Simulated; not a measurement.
Computed properties of AlAgS2 (P3m1)

All numbers come from a PAW code. No magnetic order and no zero-point or thermal motion.

The cell is a 4-atom cell of AlAgS2 started from a crystallographic database; cell and atoms were relaxed with r2SCAN. The symmetry is P3m1 (No. 156, trigonal); a = 3.517 Å, c = 6.853 Å in the conventional setting, 18.35 Å³ an atom. Al is surrounded by 6 S at 2.38–2.46 Å; Ag is surrounded by 4 S at 2.42–2.71 Å; S is surrounded by 3 Al at 2.38 Å and 1 Ag at 2.42 Å; S is surrounded by 3 Al at 2.46 Å and 3 Ag at 2.71 Å.

Relaxed lattice by functional, symmetry kept:
```
functional   k mesh  a (Å)  c (Å)  volume (Å³/atom)
       PBE  12×12×4  3.542  6.879             18.68
    r2SCAN  12×12×4  3.517  6.853             18.35
    PBEsol  12×12×4  3.496  6.754             17.87
       LDA  12×12×4  3.467  6.673             17.36
     HSE06    6×6×2  3.522  6.851             18.40
```

Band edges at fixed r2SCAN geometry:

| level | k mesh | gap (eV) | kind | edges | least direct gap (eV) | rough cost |
| --- | --- | --- | --- | --- | --- | --- |
| LDA | 12×12×4 | 1.59 | indirect | Γ–M (0.30) → Γ | 1.67 | 8 core-seconds |
| PBE | 12×12×4 | 1.78 | indirect | Γ–M (0.30) → Γ | 1.86 | 11 core-seconds |
| PBE+SOC | 12×12×4 | 1.77 | indirect | Γ–M (0.30) → Γ | 1.83 | 40 core-seconds |
| r2SCAN | 12×12×4 | 2.33 | indirect | Γ–M (0.30) → Γ | 2.40 | 16 core-seconds |
| HSE06 | 6×6×4 | 2.86 | indirect | Γ–M (0.30) → Γ | 2.94 | 2.5 core-minutes |
| HSE06+SOC | 6×6×2 | 2.86 | indirect | Γ–M (0.30) → Γ | 2.91 | 7 core-minutes |
| DDH-PBE0 | 6×6×4 | 2.67 | indirect | Γ–M (0.30) → Γ | 2.75 | 4 core-minutes |
| PBE0 | 6×6×4 | 3.54 | indirect | Γ–M (0.30) → Γ | 3.62 | 2.4 core-minutes |
| Hartree-Fock | 6×6×4 | 9.42 | indirect | Γ–M (0.30) → L–M (0.50) | 9.65 | 4 core-minutes |

PBE: smearing of 0.02 eV; the others have fixed occupations.
Wave cutoffs: 420 eV, 500 eV (r2SCAN).
Points off the special ones are mesh points or PBE's searched band edges, reused at the other levels. Set aside, since their points miss a band edge that the other levels read or their mesh is too coarse: LC-ωPBE.
Costs come from shared machines and give only the order; PBE's includes the band path.

With HSE06 the valence top lies at Γ–M (0.30 of the way from Γ) and the conduction bottom at Γ, 2.86 eV higher; the smallest vertical gap, at Γ, is 2.94 eV. Spin-orbit coupling changes the PBE gap by -0.01 eV, to 1.77 eV.

r2SCAN covers 50 % of the step from PBE to HSE06, while HSE06 needs about 9 times r2SCAN's cost (on a coarser mesh). Among these functionals the gap stays indirect.

On the PBEsol cell (a = 3.496 Å, c = 6.754 Å), with PBEsol: All optical modes at Γ are real, from 46 to 445 cm⁻¹ without the longitudinal term; this says nothing of other wave vectors. With the long-range field the highest mode reaches 476 cm⁻¹. The program warns that the force constants, and all that is formed from them, aren't settled on this k mesh. The clamped-ion dielectric constant comes out as 7.72 along x and y, 8.80 along z. With the ions relaxed, ε⁰ is 24.9 along x and y, 10.9 along z. Born charges, averaged over directions: Al +3.21, Ag +1.07, S -2.43 to -1.85 e.

Only the levels marked +SOC include spin-orbit coupling.

The meshes of the hybrids are coarse, so their gaps aren't converged to the digits shown.
